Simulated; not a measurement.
Calculated electrostatic potentials at the P nuclei for RbB2P2HO9

Cell: a Materials Project structure (computed, not necessarily an observed phase).

Space group P2_1/c (No. 14); a = 6.8636, b = 12.3075, c = 8.9474 Å, β = 97.61°.

```csv
site,Wyckoff,site symmetry,x,y,z
Rb,4e,1,0.7275,0.3795,0.1897
B5,4e,1,0.9319,0.6379,0.3604
B7,4e,1,0.6164,0.6356,0.4692
H,4e,1,0.7778,0.9801,0.4114
P17,4e,1,0.8726,0.7081,0.0575
P19,4e,1,0.7102,0.0382,0.1772
O25,4e,1,0.9906,0.2047,0.0045
O27,4e,1,0.9283,0.0459,0.1525
O28,4e,1,0.9378,0.7153,0.2305
O30,4e,1,0.8951,0.9049,0.4969
O33,4e,1,0.7426,0.5932,0.3701
O34,4e,1,0.6560,0.7496,0.0149
O35,4e,1,0.6888,0.0409,0.3483
O36,4e,1,0.6237,0.9284,0.1167
O38,4e,1,0.5957,0.1362,0.1001
```

One atom of each set is listed.

Computed with an electronic-structure code: DFT, PBE, plane waves and PAW, scalar-relativistic, 420 eV cutoff, Γ-centred 3×2×3 k-points, Fermi–Dirac smearing 0.02 eV.

The potential at a nucleus is that of all electrons and the other nuclei. A higher potential binds the core electrons more strongly, so differences between sites of one element are the initial-state part of core-level shifts.

(1) Rank the P sites by the potential at the nucleus, lowest first, and give each against the lowest.
A. P19: 4 O at 1.54–1.56 Å
B. P17: 4 O at 1.51–1.57 Å

Answers

(1) B (0.00 V), A (0.59 V).

The run behind this (60 atoms in its input) took 69 s of wall time on 4 threads of Arm Neoverse V2, with a peak memory of 4.1 GiB. Launch command: `dft run input.yaml --threads 4 --pin off --max-ram 8192MiB --backend cpu --events-out ev --progress --plain --runs-dir out`. The host was shared, and the program was a development build.
